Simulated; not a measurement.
# SiC (Moissanite 3C) (F-43m): a series of runs, part 2 of 2

Earlier steps stand in the parts before.

## (5) Single point, B3LYP5, 10.14 Å³/atom (volume scaled by 0.98)

input.yaml reads:

```yaml
crystal:
  lattice:
    - [0.0, 2.1643753983, 2.1643753983]
    - [2.1643753983, 0.0, 2.1643753983]
    - [2.1643753983, 2.1643753983, 0.0]
  atoms:
    - { symbol: Si, position: [0.0, 0.0, 0.0] }
    - { symbol: C, position: [0.75, 0.75, 0.75] }
hamiltonian:
  xc: b3lyp5
  pseudopotentials: { kind: paw }
kpoints:
  mp_grid: { grid: [5, 5, 5] }
scf:
  occupations: { method: fermi_dirac, width: 0.05 }
output:
  forces: true
  stress: true
  eigenvalues: true
```

Started as:

```
$ dft run input.yaml --threads 2 --pin off --max-ram 5632MiB --backend cpu --events-out ev --progress --plain --runs-dir out
```

Run time: 4.3 s. Hardware: 2 threads of AMD EPYC 7R43 (Zen 3), shared host; peak memory 0.58 GiB.

It converged, with:

```
Free energy            : -890.3636 eV
Pressure               : 7.7 GPa
Band gap on the k mesh : 3.47 eV, indirect (least direct gap 6.66 eV)
```

Caveat: the k mesh is coarse (spacing up to 0.50 Å⁻¹), so the values aren't converged, least of all with exact exchange; odd divisions of the mesh miss points on the zone boundary, where band edges often lie, so the gap on the mesh can be too wide; the pressure holds a Pulay correction of +0.3 GPa for the finite cutoff; the PAW data sets come from PBE, with cores solved anew for the run's functional, which leaves a small shift of forces and pressure; the thresholds are loose for stress.

## (6) Single point, B3LYP5, 10.35 Å³/atom

input.yaml, as its differences from that of step 5:

```diff
@@ -2,5 +2,5 @@
   lattice:
-    - [0.0, 2.1643753983, 2.1643753983]
-    - [2.1643753983, 0.0, 2.1643753983]
-    - [2.1643753983, 2.1643753983, 0.0]
+    - [0.0, 2.179, 2.179]
+    - [2.179, 0.0, 2.179]
+    - [2.179, 2.179, 0.0]
   atoms:
```

Potentials or basis: built-in PAW.

Started as:

```
$ dft run input.yaml --threads 2 --pin off --max-ram 5632MiB --backend cpu --events-out ev --progress --plain --runs-dir out
```

Wall time 4.4 s (2 threads of AMD EPYC 7R43 (Zen 3), shared host); peak memory 0.58 GiB.

Results (log left out):

| Property | Result |
| --- | --- |
| Free energy | -890.3771 eV |
| Pressure | 2.9 GPa |
| Band gap on the k mesh | 3.47 eV, indirect (least direct gap 6.62 eV) |

Caveat: the k mesh is coarse (spacing up to 0.50 Å⁻¹), so the values aren't converged, least of all with exact exchange; odd divisions of the mesh miss points on the zone boundary, where band edges often lie, so the gap on the mesh can be too wide; the pressure holds a Pulay correction of +0.3 GPa for the finite cutoff; the PAW data sets come from PBE, with cores solved anew for the run's functional, which leaves a small shift of forces and pressure; the thresholds are loose for stress.

## (7) Single point, B3LYP5, 10.55 Å³/atom (volume scaled by 1.02)

input.yaml, as its differences from that of step 6:

```diff
@@ -2,5 +2,5 @@
   lattice:
-    - [0.0, 2.179, 2.179]
-    - [2.179, 0.0, 2.179]
-    - [2.179, 2.179, 0.0]
+    - [0.0, 2.1934308841, 2.1934308841]
+    - [2.1934308841, 0.0, 2.1934308841]
+    - [2.1934308841, 2.1934308841, 0.0]
   atoms:
```

Started as:

```
$ dft run input.yaml --threads 2 --pin off --max-ram 5632MiB --backend cpu --events-out ev --progress --plain --runs-dir out
```

It took 4.9 s on 2 threads of AMD EPYC 7R43 (Zen 3), shared host; peak memory 0.6 GiB.

The run converged. Its results:

| Property | Result |
| --- | --- |
| Free energy | -890.3789 eV |
| Pressure | -1.4 GPa |
| Band gap on the k mesh | 3.47 eV, indirect (least direct gap 6.58 eV) |

Caveat: the k mesh is coarse (spacing up to 0.50 Å⁻¹), so the values aren't converged, least of all with exact exchange; odd divisions of the mesh miss points on the zone boundary, where band edges often lie, so the gap on the mesh can be too wide; the pressure holds a Pulay correction of +0.3 GPa for the finite cutoff; the PAW data sets come from PBE, with cores solved anew for the run's functional, which leaves a small shift of forces and pressure; the thresholds are loose for stress.

## (8) Single point, B3LYP5, 10.76 Å³/atom (volume scaled by 1.04)

input.yaml, as its differences from that of step 7:

```diff
@@ -2,5 +2,5 @@
   lattice:
-    - [0.0, 2.1934308841, 2.1934308841]
-    - [2.1934308841, 0.0, 2.1934308841]
-    - [2.1934308841, 2.1934308841, 0.0]
+    - [0.0, 2.2076743409, 2.2076743409]
+    - [2.2076743409, 0.0, 2.2076743409]
+    - [2.2076743409, 2.2076743409, 0.0]
   atoms:
@@ -19 +19,5 @@
   eigenvalues: true
+  write_density: true
+  write_potential: true
+  elf: true
+  volumetric_format: npy
```

Started as:

```
$ dft run input.yaml --threads 2 --pin off --max-ram 5632MiB --backend cpu --events-out ev --progress --plain --runs-dir out
```

It took 5.3 s on 2 threads of AMD EPYC 7R43 (Zen 3), shared host; peak memory 0.61 GiB.

Results (log left out):

```yaml
Free_energy: -890.3697 eV
Pressure: -5.4 GPa
Band_gap_on_the_k_mesh: 3.46 eV, indirect (least direct gap 6.54 eV)
```

Caveat: the k mesh is coarse (spacing up to 0.49 Å⁻¹), so the values aren't converged, least of all with exact exchange; odd divisions of the mesh miss points on the zone boundary, where band edges often lie, so the gap on the mesh can be too wide; the pressure holds a Pulay correction of +0.3 GPa for the finite cutoff; the PAW data sets come from PBE, with cores solved anew for the run's functional, which leaves a small shift of forces and pressure; the thresholds are loose for stress.

## (9) Single point, B3LYP5, 10.97 Å³/atom (volume scaled by 1.06)

input.yaml reads:

```yaml
crystal:
  lattice:
    - [0.0, 2.2217363401, 2.2217363401]
    - [2.2217363401, 0.0, 2.2217363401]
    - [2.2217363401, 2.2217363401, 0.0]
  atoms:
    - { symbol: Si, position: [0.0, 0.0, 0.0] }
    - { symbol: C, position: [0.75, 0.75, 0.75] }
hamiltonian:
  xc: b3lyp5
  pseudopotentials: { kind: paw }
kpoints:
  mp_grid: { grid: [5, 5, 5] }
scf:
  occupations: { method: fermi_dirac, width: 0.05 }
output:
  forces: true
  stress: true
  eigenvalues: true
```

Potentials or basis: built-in PAW.

Started as:

```
$ dft run input.yaml --threads 2 --pin off --max-ram 5632MiB --backend cpu --events-out ev --progress --plain --runs-dir out
```

It took 5.6 s on 2 threads of AMD EPYC 7R43 (Zen 3), shared host; peak memory 0.63 GiB.

The run converged. Its results:

```yaml
Free_energy: -890.3512 eV
Pressure: -9.0 GPa
Band_gap_on_the_k_mesh: 3.46 eV, indirect (least direct gap 6.50 eV)
```

Caveat: the k mesh is coarse (spacing up to 0.49 Å⁻¹), so the values aren't converged, least of all with exact exchange; odd divisions of the mesh miss points on the zone boundary, where band edges often lie, so the gap on the mesh can be too wide; the PAW data sets come from PBE, with cores solved anew for the run's functional, which leaves a small shift of forces and pressure; the thresholds are loose for stress.

## (10) Equation of state, B3LYP5

Potentials or basis: built-in PAW.

No new run: the results of the series are fitted here.

Results:

- Equilibrium volume: 10.48 Å³/atom
- Bulk modulus: 218 GPa
- Pressure derivative of the bulk modulus: 4.0 (rough: it moves with the points fitted)

Energy against volume, from the lowest point:
| volume (Å³/atom) | energy (meV/atom) |
| --- | --- |
| 9.725 | 41.56 |
| 9.932 | 21.07 |
| 10.139 | 7.63 |
| 10.346 | 0.88 |
| 10.553 | 0.00 |
| 10.760 | 4.57 |
| 10.967 | 13.86 |

Caveat: the k mesh is coarse (spacing up to 0.50 Å⁻¹), so the values aren't converged, least of all with exact exchange; the potentials were made for another functional, which shifts forces and pressure. Zero-point motion and thermal expansion aren't in these numbers.

## (11) How close it comes

Step 2. Against the measured gap of SiC, 2.4 eV (indirect; quoted in “Insight into the structural, elastic and electronic properties of a new orthorhombic 6O-SiC polytype”, 2020, pmc:7200658), the calculated 2.98 eV is off by +0.58 eV. The value is that of B3LYP5, without temperature or zero-point motion.
